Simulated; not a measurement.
## YZn: what symmetry allows forces and stress to be

```yaml
crystal:
  lattice:
    - [-0.01224, 2.90441, 2.96035]
    - [2.84349, -0.01224, 2.96035]
    - [2.83125, 2.89217, 0.00000]
  atoms:
    - { symbol: Y, position: [0.02531, 0.02531, 0.97469] }
    - { symbol: Zn, position: [0.47469, 0.47469, 0.52531] }
```

These are results of an electronic-structure code, DFT PBE, scalar-relativistic, plane waves, PAW, not measurements.

Cutoff 420 eV; k points 12×12×12 on the computed 2-atom cell (Γ-centred); Gaussian smearing, width 0.10 eV; no spin polarisation.

This distorted cell has space group C2, with 2 operations.

Q: Without a calculation: in which directions can each atom feel a force?

A: A force must be left unchanged by every operation that keeps its atom in place, so it lies in the space that those operations leave fixed. Atoms that the group maps onto each other feel forces of one size.
```json
{"atom": "Y1", "site symmetry": "2", "operations at the site": "2", "equivalent to atom": "1", "allowed force (Cartesian)": "along (0.00, 0.00, 1.00)"}
{"atom": "Zn2", "site symmetry": "2", "operations at the site": "2", "equivalent to atom": "2", "allowed force (Cartesian)": "along (0.00, 0.00, 1.00)"}
```

That leaves 2 independent force components of 6, tied by 1 condition that the forces sum to zero, so 1 remains. A relaxation in this cell that keeps the symmetry moves the atoms in these directions alone.

Q: And the stress tensor?

A: It must be invariant under the point group, which leaves 4 independent components: yz, xz vanish.

Q: Do the computed values obey this?

A: Yes. Forces (eV/Å):
```
Y1   0.000  0.000 -1.023
Zn2  0.000  0.000  1.023
```

Stress (GPa, compression positive, xx yy zz yz xz xy): 5.57 2.21 6.07 0.00 0.00 -0.04. The program imposes the same operations on density, forces and stress, so this confirms the analysis and is no independent test of the calculation.

Run time: the PBE single point behind this (2 atoms in its input) took 59 s of wall time on one thread (processor not recorded). The command was `dft run input.yaml --threads 1 --pin off --max-ram 1331MiB --backend cpu --events-out ev --progress --plain --runs-dir out`. The program was a development build.
